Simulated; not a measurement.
# TiAu: what symmetry allows forces and stress to be

```xyz
2
Lattice="3.2540 0.0000 0.0000 0.0000 3.2540 0.0000 0.0000 0.0000 3.2540" Properties=species:S:1:pos:R:3 pbc="T T T"
Ti    1.6270    1.7170    1.6270
Au    0.0000    0.0000    0.0000
```

These are results of DFT PBE, scalar-relativistic, plane waves, PAW, not measurements.

Settings: cutoff 420 eV, Γ-centred mesh 12×12×12 on the computed 2-atom cell, Gaussian smearing of 0.10 eV; no spin polarisation.

This distorted cell has space group P4mm, with 8 operations.

Without a calculation: in which directions can each atom feel a force?

A force must be left unchanged by every operation that keeps its atom in place, so it lies in the space that those operations leave fixed. Atoms that the group maps onto each other feel forces of one size.
```json
{"atom": "Ti1", "site symmetry": "4mm", "operations at the site": "8", "equivalent to atom": "1", "allowed force (Cartesian)": "along (0.00, 1.00, 0.00)"}
{"atom": "Au2", "site symmetry": "4mm", "operations at the site": "8", "equivalent to atom": "2", "allowed force (Cartesian)": "along (0.00, 1.00, 0.00)"}
```

That leaves 2 independent force components of 6, tied by 1 condition that the forces sum to zero, so 1 remains. A relaxation in this cell that keeps the symmetry moves the atoms in these directions alone.

And the stress tensor?

It must be invariant under the point group, which leaves 2 independent components: yz, xz, xy vanish; xx = zz.

Do the computed values obey this?

Yes. Forces (eV/Å):
```
Ti1  0.000 -0.251  0.000
Au2  0.000  0.251  0.000
```

Stress (GPa, compression positive, xx yy zz yz xz xy): 1.54 1.44 1.54 0.00 0.00 0.00. The program imposes the same operations on density, forces and stress, so this confirms the analysis and is no independent test of the calculation.

Spin–orbit coupling is left out, which can shift energies with elements as heavy as these. Spin polarisation was left out, and a magnetic state may lie lower.

The PBE single point behind this (2 atoms in its input) took 8.1 s of wall time on one thread (processor not recorded). The program was a development build.
